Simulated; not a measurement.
All numbers below come from DFT PBEsol, scalar-relativistic, plane waves, PAW.

Structure of ZrH:

```yaml
crystal:
  lattice:
    - [3.19028, 0.00000, 0.00000]
    - [0.00000, 3.19028, 0.00000]
    - [0.00000, 0.00000, 4.99051]
  atoms:
    - { symbol: Zr, position: [0.00000, 0.50000, 0.00000] }
    - { symbol: Zr, position: [0.50000, 0.00000, 0.50000] }
    - { symbol: H, position: [0.00000, 0.00000, 0.75000] }
    - { symbol: H, position: [0.00000, 0.00000, 0.25000] }
```

Settings: cutoff 420 eV, Γ-centred mesh 14×14×8 on the computed 4-atom cell, Gaussian smearing of 0.10 eV; no spin polarisation.

Levels along Γ–X–M–Γ–Z–R–A–Z | X–R | M–A, in eV from the Fermi level, sorted by energy at each point. Points in fractions of the primitive reciprocal vectors: Γ (0.000 0.000 0.000), X (0.000 0.500 0.000), M (0.500 0.500 0.000), Z (0.000 0.000 0.500), R (0.000 0.500 0.500), A (0.500 0.500 0.500).
```tsv
point	k (1/Å, with 2π)	band 10	band 11	band 12	band 13	band 14	band 15	band 16
Γ	0.000	-3.49	-3.07	-2.87	-0.05	0.81	0.81	2.16
-	0.141	-3.62	-2.98	-2.79	0.02	0.74	0.86	2.20
-	0.281	-3.97	-2.76	-2.53	0.20	0.52	0.99	2.32
-	0.422	-4.41	-2.50	-2.10	0.16	0.38	1.21	2.61
-	0.563	-4.84	-2.21	-1.64	-0.22	0.43	1.50	2.41
-	0.703	-5.18	-1.97	-1.24	-0.54	0.30	1.85	2.09
-	0.844	-5.40	-1.89	-0.85	-0.74	0.02	1.87	2.13
X	0.985	-5.48	-1.88	-0.81	-0.55	-0.25	1.80	2.05
-	1.125	-5.55	-1.86	-0.87	-0.61	-0.26	1.79	2.17
-	1.266	-5.75	-1.89	-1.03	-0.82	-0.12	1.88	2.48
-	1.407	-5.51	-2.11	-1.26	-1.20	0.38	2.22	2.87
-	1.547	-5.01	-2.43	-1.70	-1.50	1.18	2.84	3.19
-	1.688	-4.48	-2.71	-2.22	-1.71	2.06	3.54	3.63
-	1.829	-3.98	-2.90	-2.69	-1.85	2.79	3.85	4.28
M	1.970	-3.70	-2.97	-2.97	-1.90	3.10	3.98	4.44
-	2.168	-4.20	-2.79	-2.53	-1.80	2.55	3.65	4.09
-	2.367	-5.07	-2.30	-1.86	-1.50	1.56	2.86	3.01
-	2.566	-5.79	-1.77	-1.43	-1.02	1.00	1.89	2.09
-	2.765	-5.11	-1.79	-1.74	-0.41	1.15	1.46	1.50
-	2.964	-4.38	-2.35	-2.31	0.23	0.51	1.10	2.19
-	3.163	-3.75	-2.87	-2.72	0.09	0.69	0.88	2.22
Γ	3.362	-3.49	-3.07	-2.87	-0.05	0.81	0.81	2.16
-	3.452	-3.76	-2.84	-2.84	-0.06	0.84	0.84	2.09
-	3.542	-4.21	-2.76	-2.51	-0.11	0.93	0.93	1.88
-	3.632	-4.70	-2.63	-2.19	-0.20	1.07	1.07	1.56
-	3.722	-5.21	-2.45	-1.90	-0.33	1.17	1.27	1.27
-	3.812	-5.73	-2.23	-1.67	-0.43	0.74	1.51	1.51
-	3.902	-6.23	-1.99	-1.62	-0.36	0.30	1.78	1.78
Z	3.992	-6.71	-1.77	-1.77	-0.09	-0.09	1.94	1.94
-	4.132	-6.60	-1.76	-1.67	-0.16	-0.09	1.89	2.10
-	4.273	-6.29	-1.75	-1.41	-0.27	-0.12	1.73	2.30
-	4.414	-5.82	-1.80	-1.02	-0.29	-0.14	1.49	2.04
-	4.554	-5.25	-1.98	-0.67	-0.11	-0.10	1.22	1.74
-	4.695	-4.67	-2.28	-0.44	0.01	0.24	0.97	1.49
-	4.836	-4.15	-2.62	-0.30	0.13	0.53	0.81	1.31
R	4.976	-3.91	-2.81	-0.24	0.18	0.63	0.75	1.25
-	5.117	-3.99	-2.71	-0.12	0.30	0.34	0.49	1.27
-	5.258	-4.23	-2.43	-0.23	-0.10	0.23	0.64	1.09
-	5.398	-4.55	-2.01	-0.81	-0.74	0.73	0.78	1.16
-	5.539	-4.89	-1.51	-1.32	-1.29	0.34	1.40	1.73
-	5.680	-5.17	-1.72	-1.71	-0.98	0.01	1.75	1.96
-	5.820	-5.36	-1.97	-1.96	-0.50	-0.21	1.69	1.77
A	5.961	-5.43	-2.05	-2.05	-0.28	-0.28	1.61	1.61
-	6.160	-5.48	-1.88	-1.88	-0.42	-0.42	1.83	1.83
-	6.359	-5.61	-1.43	-1.43	-0.61	-0.61	2.02	2.02
-	6.558	-5.83	-1.01	-1.01	-0.59	-0.59	1.78	1.78
-	6.757	-6.11	-1.10	-1.10	-0.32	-0.32	1.79	1.79
-	6.956	-6.40	-1.40	-1.40	-0.25	-0.25	1.99	1.99
-	7.155	-6.62	-1.66	-1.66	-0.16	-0.16	2.01	2.01
Z	7.354	-6.71	-1.77	-1.77	-0.09	-0.09	1.94	1.94
X	7.354	-5.48	-1.88	-0.81	-0.55	-0.25	1.80	2.05
-	7.444	-5.34	-1.97	-0.70	-0.54	-0.23	1.66	1.97
-	7.534	-5.04	-2.17	-0.50	-0.46	-0.16	1.42	1.81
-	7.623	-4.71	-2.38	-0.43	-0.19	-0.04	1.19	1.63
-	7.713	-4.40	-2.56	-0.36	-0.03	0.19	1.00	1.47
-	7.803	-4.14	-2.69	-0.30	0.08	0.42	0.86	1.35
-	7.893	-3.97	-2.78	-0.26	0.16	0.58	0.78	1.28
R	7.983	-3.91	-2.81	-0.24	0.18	0.63	0.75	1.25
M	7.983	-3.70	-2.97	-2.97	-1.90	3.10	3.98	4.44
-	8.073	-3.76	-2.94	-2.94	-1.87	2.86	4.04	4.24
-	8.163	-3.91	-2.83	-2.83	-1.76	2.35	3.76	3.76
-	8.253	-4.14	-2.68	-2.68	-1.59	1.79	3.18	3.18
-	8.343	-4.43	-2.48	-2.48	-1.35	1.23	2.59	2.59
-	8.433	-4.75	-2.28	-2.28	-1.05	0.69	2.09	2.09
-	8.523	-5.09	-2.12	-2.12	-0.69	0.18	1.74	1.74
A	8.613	-5.43	-2.05	-2.05	-0.28	-0.28	1.61	1.61
```

Cost: 1 run of about 0.79 core-minutes, on Arm Neoverse V2 (shared hosts).